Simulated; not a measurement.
**Sb (Pm-3m): electronic heat capacity and spin susceptibility from the density of states**

Computed with an electronic-structure code, DFT PBEsol, scalar-relativistic, plane waves, PAW.

Plane waves to 420 eV, a k mesh through Γ of 14×14×14 on the computed 1-atom cell and Gaussian smearing (0.10 eV); no spin polarisation.

Relaxed cell: Pm-3m, a = 3.062 Å, b = 3.062 Å, c = 3.062 Å, α = 90.00°, β = 90.00°, γ = 90.00°, 1 atom in the primitive cell. This simple cubic form isn't the element's structure at ambient conditions.

The density of states at the Fermi level is 0.487 states/eV in the cell of 1 atom (1 formula unit; both spins, tetrahedra on a 21×21×21 mesh).

Q: What Sommerfeld coefficient and Pauli susceptibility does this give?

A: Per formula unit N(E_F) = 0.487 states/eV. γ = (π²/3) k_B² N(E_F) N_A = 2.357 mJ/(mol K²) per state/eV, so γ = 1.1 mJ/(mol K²), a mole of formula units. χ_P = μ_B² N(E_F) N_A = 3.23×10⁻⁵ emu/mol per state/eV gives 1.6×10⁻⁵ emu/mol. This is the bare band result: a measured γ of the same phase is as a rule larger by a factor 1 + λ from phonons and spin fluctuations, the spin part of χ is larger by the Stoner factor, and a measured χ also holds orbital and core terms. N(E_F) at one energy is sensitive to the mesh where the density of states has sharp peaks.

Spin-orbit coupling is left out, which matters for the bands of heavy elements.

Cost: 1 run of about 0.36 core-minutes, on Intel Xeon Processor @ 2.50GHz (Skylake/Cascade Lake) (shared hosts).